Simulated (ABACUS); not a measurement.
# ScTe (P6_3/mmc) in ABACUS: further runs

The runs below take ScTe through single point, with PBE.

Program: ABACUS 3.10.1. These are calculated values, not measurements. Logs are shortened: lines on timing, memory, paths and dates and some standing lists are left out, and cuts for length are marked.

**1. Starting point**

It takes space group P6_3/mmc (No. 194, hexagonal). The conventional cell has a = 4.122 Å, b = 4.122 Å, c = 6.735 Å, α = 90.00°, β = 90.00°, γ = 120.00°. Te (site symmetry -6m2) is surrounded by 6 Sc at 2.92 Å. Around Sc (site symmetry -3m) lie 6 Te at 2.92 Å.

**2. Single point, PBE**

The input, INPUT:

```
INPUT_PARAMETERS
suffix              ScTe
calculation         scf
basis_type          lcao
pseudo_dir          ./
orbital_dir         ./
symmetry            1
dft_functional      pbe
ecutwfc             100
pseudo_rcut         10
nspin               1
nbands              33
ks_solver           genelpa
smearing_method     fd
smearing_sigma      0.00367493
scf_thr             1e-07
scf_nmax            100
mixing_type         broyden
mixing_beta         0.7
cal_force           1
cal_stress          1
out_mul             1
```

The input, STRU:

```
ATOMIC_SPECIES
Te 127.6000 Te.upf
Sc 44.9559 Sc.upf

NUMERICAL_ORBITAL
Te_confined-atom_8au_2s2p2d.orb
Sc_confined-atom_8au_3s2p2d1f.orb

LATTICE_CONSTANT
1.8897261246

LATTICE_VECTORS
4.1220000000 0.0000000000 0.0000000000
-2.0610000000 3.5697567144 0.0000000000
0.0000000000 0.0000000000 6.7350000000

ATOMIC_POSITIONS
Direct

Te
0.0
2
0.6666666667 0.3333333333 0.7500000000 1 1 1
0.3333333333 0.6666666667 0.2500000000 1 1 1

Sc
0.0
2
0.0000000000 0.0000000000 0.5000000000 1 1 1
0.0000000000 0.0000000000 0.0000000000 1 1 1
```

The input, KPT:

```
K_POINTS
0
Gamma
8 8 4 0 0 0
```

Potentials or basis: PseudoDojo NC SR 0.4.1 PBE standard, DZP LCAO (the cutoffs set its grid).

Command:

```bash
> OMP_NUM_THREADS=1 mpirun -np 4 abacus > log
```

running log:

```text
ABACUS v3.10.1

               Atomic-orbital Based Ab-initio Computation at UStc

 ------------------------------------------------------------------------------------

 READING GENERAL INFORMATION
                           global_out_dir = OUT.ScTe/
                           global_in_card = INPUT
                               pseudo_dir = ./
                              orbital_dir = ./
                                    DSIZE = 4
                                    GSIZE = 1

 READING UNITCELL INFORMATION
                                    ntype = 2
                  lattice constant (Bohr) = 1.88973
              lattice constant (Angstrom) = 1

 READING ATOM TYPE 1
                               atom label = Te
                      L=0, number of zeta = 2
                      L=1, number of zeta = 2
                      L=2, number of zeta = 2
             number of atom for this type = 2

 READING ATOM TYPE 2
                               atom label = Sc
                      L=0, number of zeta = 3
                      L=1, number of zeta = 2
                      L=2, number of zeta = 2
                      L=3, number of zeta = 1
             number of atom for this type = 2

                        TOTAL ATOM NUMBER = 4
DIRECT COORDINATES
    atom                   x                   y                   z     mag                  vx                  vy                  vz
taud_Te1            0.6666666667        0.3333333333        0.7500000000  0.0000        0.0000000000        0.0000000000        0.0000000000
taud_Te2            0.3333333333        0.6666666667        0.2500000000  0.0000        0.0000000000        0.0000000000        0.0000000000
taud_Sc1            0.0000000000        0.0000000000        0.5000000000  0.0000        0.0000000000        0.0000000000        0.0000000000
taud_Sc2            0.0000000000        0.0000000000        0.0000000000  0.0000        0.0000000000        0.0000000000        0.0000000000

                          Volume (Bohr^3) = 668.776
                             Volume (A^3) = 99.1023

 Lattice vectors: (Cartesian coordinate: in unit of a_0)
               +4.122                  +0                  +0
               -2.061            +3.56976                  +0
                   +0                  +0              +6.735
 Reciprocal vectors: (Cartesian coordinate: in unit of 2 pi/a_0)
            +0.242601           +0.140066                  -0
                   -0           +0.280131                  -0
                   +0                  -0           +0.148478
 The esolver type has been set to : ksdft_lcao

                PAO radial cut off (Bohr) = 10

 Read in pseudopotential file is Te.upf
                     pseudopotential type = NC
          exchange-correlation functional = PBE
                 nonlocal core correction = 1
                        valence electrons = 16
                                     lmax = 2
                           number of zeta = 3
                     number of projectors = 6
                           L of projector = 0
                           L of projector = 0
                           L of projector = 1
                           L of projector = 1
                           L of projector = 2
                           L of projector = 2
                PAO radial cut off (Bohr) = 10

 Read in pseudopotential file is Sc.upf
                     pseudopotential type = NC
          exchange-correlation functional = PBE
                 nonlocal core correction = 1
                        valence electrons = 11
                                     lmax = 2
                           number of zeta = 4
                     number of projectors = 6
                           L of projector = 0
                           L of projector = 0
                           L of projector = 1
                           L of projector = 1
                           L of projector = 2
                           L of projector = 2
     initial pseudo atomic orbital number = 38

 SETUP THE ELECTRONS NUMBER
            electron number of element Te = 16
      total electron number of element Te = 32
            electron number of element Sc = 11
      total electron number of element Sc = 22
            AUTOSET number of electrons:  = 54
                           occupied bands = 27
                                   NLOCAL = 88
                                   NBANDS = 33
                                   NBANDS = 33
                                   NLOCAL = 88

%%%%%%%%%%%%%%%%%%%%%%%%%%%%%%%%%%%%%%%%%%%%%%%%%%%%%%%%%%%%%%%%%%%%%%%%%%%%%%%%%%%%%%%%%%%%%%%%%%%%%%%%%%
 Warning: the number of valence electrons in pseudopotential > 6 for Te: [Kr] 4d10 5s2 5p4
 Warning: the number of valence electrons in pseudopotential > 3 for Sc: [Ar] 3d1 4s2
[... 90 lines left out ...]
                       right hand lattice = 1
(for k-lattice: )
                             BRAVAIS TYPE = 4
                     BRAVAIS LATTICE NAME = 04. Hexagonal cell
                                    ibrav = 4
                       right hand lattice = 1
                        ROTATION MATRICES = 24
                               nkstot_ibz = 30
K-POINTS REDUCTION ACCORDING TO SYMMETRY
     IBZ    DIRECT_X    DIRECT_Y    DIRECT_Z  WEIGHT  ibz2bz
       1  0.00000000  0.00000000  0.00000000  0.0039       0
       2 -0.12500000  0.12500000  0.00000000  0.0234       1
       3 -0.25000000  0.25000000  0.00000000  0.0234       2
       4 -0.37500000  0.37500000  0.00000000  0.0234       3
       5  0.50000000  0.50000000  0.00000000  0.0117       4
       6 -0.12500000  0.25000000  0.00000000  0.0234       9
[... 22 lines left out ...]
      29  0.50000000  0.25000000  0.50000000  0.0234     146
      30  0.37500000  0.37500000  0.50000000  0.0234     147

                               nkstot now = 30
[... K-POINTS DIRECT COORDINATES: 30 rows ...]

           k-point number in this process = 30
       minimum distributed K point number = 30
[... stars of the k points ...]

[... K-POINTS CARTESIAN COORDINATES: 30 rows ...]

[... K-POINTS DIRECT COORDINATES: 30 rows ...]

 SETUP PLANE WAVES FOR WAVE FUNCTIONS
     energy cutoff for wavefunc (unit:Ry) = 100
              fft grid for wave functions = [ 50, 50, 81 ]
                    number of plane waves = 14449
                         number of sticks = 499

 PARALLEL PW FOR WAVE FUNCTIONS
     PROC   COLUMNS(POT)             PW
        1            125           3615
        2            124           3608
        3            125           3613
        4            125           3613
 --------------- sum -------------------
        4            499          14449

 SET NONLOCAL PSEUDOPOTENTIAL PROJECTORS
 SET NONLOCAL PSEUDOPOTENTIAL PROJECTORS
 max number of nonlocal projetors among all species is 6

 -------------------------------------------
 SELF-CONSISTENT
 -------------------------------------------

 SETUP SEARCHING RADIUS FOR PROGRAM TO SEARCH ADJACENT ATOMS
                  longest orb rcut (Bohr) = 8
   longest nonlocal projector rcut (Bohr) = 2.3
                     search radius (Bohr) = 20.6
              searching radius is (Bohr)) = 20.6
         searching radius unit is (Bohr)) = 1.89
                         PeriodicBoundary = 1
                        Radius(unit:lat0) = 10.9
                                   glayer = [ 5, 5, 3 ]
                             glayer_minus = [ 4, 4, 2 ]

Find the coordinate range of the input atom(unit:lat0).
                                  min_tau = [ -24.7, -14.3, -13.5 ]
                                  max_tau = [ 26.8, 16.7, 18.5 ]
                                BoxNumber = [ 9, 9, 5 ]

 SETUP EXTENDED REAL SPACE GRID FOR GRID INTEGRATION
                          real space grid = [ 50, 50, 81 ]
                 big cell numbers in grid = [ 10, 10, 27 ]
             meshcell numbers in big cell = [ 5, 5, 3 ]
                        extended fft grid = [ 12, 12, 17 ]
                dimension of extened grid = [ 35, 35, 62 ]
                            UnitCellTotal = 75
              Atom number in sub-FFT-grid = 4
    Local orbitals number in sub-FFT-grid = 88
                                ParaV.nnr = 62284
                                 init_chg = atomic

 LCAO ALGORITHM --------------- ION=   1  ELEC=   1--------------------------------

 Density error is 0.0272910018775
----------------------------------------------------------
     Energy           Rydberg                 eV
----------------------------------------------------------
 E_KohnSham     -613.3341135082      -8344.8387214898
 E_Harris       -613.5286784213      -8347.4859129387
 E_Fermi        0.9054709004         12.3195636182
----------------------------------------------------------
[... 80 lines left out ...]
 Density error is 1.92926173116e-08
----------------------------------------------------------
     Energy           Rydberg                 eV
----------------------------------------------------------
 E_KohnSham     -613.3361609356      -8344.8665781690
 E_KS(sigma->0) -613.3354719972      -8344.8572046818
 E_Harris       -613.3361618520      -8344.8665906369
 E_band         -54.0617653400       -735.5480525630
 E_one_elec     -239.3804530454      -3256.9381512386
 E_Hartree      139.4917826268       1897.8830679013
 E_xc           -131.3411598749      -1786.9881562272
 E_Ewald        -382.1049527654      -5198.8045916300
 E_entropy(-TS) -0.0013778767        -0.0187469745
 E_descf        0.0000000000         0.0000000000
 E_exx          0.0000000000         0.0000000000
 E_Fermi        0.9111767382         12.3971955246
----------------------------------------------------------

 charge density convergence is achieved
 final etot is -8344.8665782 eV
 EFERMI = 12.397195525 eV

 STATE ENERGY(eV) AND OCCUPATIONS    NSPIN == 1
 1/30 kpoint (Cartesian) = 0.0000 0.0000 0.0000 (2831 pws)
       1       -37.9116     0.00781250
       2       -37.8970     0.00781250
       3       -25.3869     0.00781250
       4       -25.3869     0.00781250
       5       -25.3855     0.00781250
       6       -25.3855     0.00781250
[... 200 lines left out ...]
      32        14.0061    4.97018e-16
      33        14.5558    8.34404e-21

[... levels at 24 further k points ...]

 correction force for each atom along direction 1 is -1.43204e-14
 correction force for each atom along direction 2 is -1.07500e-14
 correction force for each atom along direction 3 is -1.44428e-14
------------------------------------------------------------------------------------------
 TOTAL-FORCE (eV/Angstrom)
------------------------------------------------------------------------------------------
                       Te1         0.0000000000         0.0000000000         0.0000000000
                       Te2         0.0000000000         0.0000000000         0.0000000000
                       Sc1         0.0000000000         0.0000000000         0.0000000000
                       Sc2         0.0000000000         0.0000000000         0.0000000000
------------------------------------------------------------------------------------------

----------------------------------------------------------------
 TOTAL-STRESS (KBAR)
----------------------------------------------------------------
        32.9762416260         0.0000000000        -0.0000000000
         0.0000000000        32.9762416260        -0.0000000000
        -0.0000000000         0.0000000000        51.2356731035
----------------------------------------------------------------
 TOTAL-PRESSURE: 39.062719 KBAR

 --------------------------------------------
 !FINAL_ETOT_IS -8344.8665781690378935 eV
 --------------------------------------------
```

Wall time 11 s (4 MPI ranks of AMD EPYC 7B13 (Zen 3), shared host); peak memory 0.56 GiB.

What came out:

- Free energy: -8344.8666 eV
- Pressure: 3.9 GPa
- Band gap on the k mesh: none (metal or under the smearing width)
- Mulliken charges: Te -0.22; Sc +0.21, +0.23 e

Caveat: the atomic orbitals were generated for these runs and aren't a published set; Mulliken charges move with the basis; the basis of atomic orbitals isn't converged, which shifts pressures, moduli and gaps. The run has no spin-orbit coupling, so splittings on Te are missing.

**3. Single point, PBE (atoms moved at random, drawn with an rms of 0.05 Å)**

INPUT is that of step 2.

STRU: that of step 2 with these lines changed.

```diff
@@ -22,4 +22,4 @@
 2
-0.6666666667 0.3333333333 0.7500000000 1 1 1
-0.3333333333 0.6666666667 0.2500000000 1 1 1
+0.6614200000 0.3310500000 0.7554460000 1 1 1
+0.3351960000 0.6660730000 0.2503610000 1 1 1
 
@@ -28,3 +28,3 @@
 2
-0.0000000000 0.0000000000 0.5000000000 1 1 1
-0.0000000000 0.0000000000 0.0000000000 1 1 1
+0.0025720000 -0.0078710000 0.4934040000 1 1 1
+0.0106790000 0.0157170000 0.0029810000 1 1 1
```

KPT is that of step 2.

Potentials or basis: PseudoDojo NC SR 0.4.1 PBE standard, DZP LCAO (the cutoffs set its grid).

Command:

```bash
> OMP_NUM_THREADS=1 mpirun -np 4 abacus > log
```

It took 18 s on 4 MPI ranks of AMD EPYC 7B13 (Zen 3), shared host; peak memory 0.68 GiB.

Results (log left out):

```
Free energy            : -8344.8273 eV
Pressure               : 4.1 GPa
Largest force          : 0.557 eV/Å
Band gap on the k mesh : none (metal or under the smearing width)
Mulliken charges       : Te -0.23, -0.21; Sc +0.22 e
```

Forces in eV/Å, atoms in the order of the input:
```
Te   0.233  0.158 -0.346
Te   0.056  0.105 -0.003
Sc  -0.181  0.173  0.498
Sc  -0.108 -0.436 -0.148
```

Stress tensor (GPa, compression positive):
```
 3.58  0.21 -0.14
 0.21  3.38  0.11
-0.14  0.11  5.34
```

Levels at points of the mesh, in eV from the Fermi level:
```tsv
k point	band 23	band 24	band 25	band 26	band 27	band 28	band 29	band 30	band 31	band 32
(0.00, 0.00, 0.00)	-3.63	-1.67	-1.65	-1.60	-1.00	-0.03	-0.02	0.10	0.11	1.69
(0.50, 0.00, 0.00)	-4.37	-4.19	-3.65	-3.20	-1.35	0.52	1.20	1.24	1.27	1.73
(0.00, 0.50, 0.00)	-4.34	-4.23	-3.66	-3.22	-1.36	0.54	1.20	1.25	1.27	1.74
(0.50, 0.50, 0.00)	-4.33	-4.24	-3.66	-3.22	-1.36	0.55	1.18	1.25	1.27	1.74
(0.00, 0.00, 0.50)	-3.06	-3.03	-2.86	-2.80	0.35	0.43	0.46	0.52	0.59	0.62
(0.50, 0.00, 0.50)	-3.67	-3.64	-3.54	-3.31	-0.46	-0.29	1.39	1.40	1.52	1.59
(0.00, 0.50, 0.50)	-3.64	-3.63	-3.51	-3.36	-0.43	-0.32	1.38	1.41	1.53	1.61
(0.50, 0.50, 0.50)	-3.64	-3.62	-3.52	-3.36	-0.44	-0.32	1.39	1.41	1.52	1.61
```

Caveat: the atomic orbitals were generated for these runs and aren't a published set; Mulliken charges move with the basis; the basis of atomic orbitals isn't converged, which shifts pressures, moduli and gaps. The run has no spin-orbit coupling, so splittings on Te are missing.
